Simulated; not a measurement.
## LiO: the effect of target pressure

Crystal: LiO.

```
O Li
1.0
     2.53812    0.00000    0.00000
     0.00000    2.53812    0.00000
     0.00000    0.00000    2.53812
O Li
1 1
Direct
  0.00000 0.00000 0.00000
  0.50000 0.50000 0.50000
```

The cell comes from a database or a generator and needn't be the stable form of this composition.

Alike in all runs:

- Program: an electronic-structure code
- Task: relaxation of cell and atoms
- Functional: PBE
- Potentials or basis: all-electron LAPW, scalar-relativistic
- Basis error allowed: 0.001 eV/atom
- k mesh: 10 × 10 × 10
- Occupations: fermi-dirac, width 0.05 eV
- Spin: no spin polarisation

Each run relaxes the cell or the atoms first.

| target pressure | target pressure | relaxed volume (Å³/atom) |
| --- | --- | --- |
| 0 GPa | - | 7.74 |
| 2 GPa | 2 GPa | 7.58 |
| 5 GPa | 5 GPa | 7.36 |
| 10 GPa | 10 GPa | 7.05 |
| 20 GPa | 20 GPa | 6.59 |
| 30 GPa | 30 GPa | ? |

Q: What does the run with target pressure 30 GPa give?

A: Relaxed volume 6.24 Å³/atom.

Worked out: In Murnaghan's law V^(-B') rises as a straight line in P. The other rows fit best with B' = 4.0, V0 = 7.74 Å³/atom and B0 = 88 GPa, which gives 6.25 Å³/atom at 30 GPa, against the run's 6.24.

Caveats: the volume moved by over 15 % (some runs).

Timing: 6 timed runs behind this (PBE cell relaxation; inputs of 2 atoms) needed 9.3 to 12 s of wall time each (median 10 s), on one thread of Arm Neoverse V1. Launch command: `dft run input.yaml --threads 1 --pin off --max-ram 3072MiB --backend cpu --events-out ev --progress --plain --runs-dir out`. The hosts were shared with other jobs. The program was a development build.
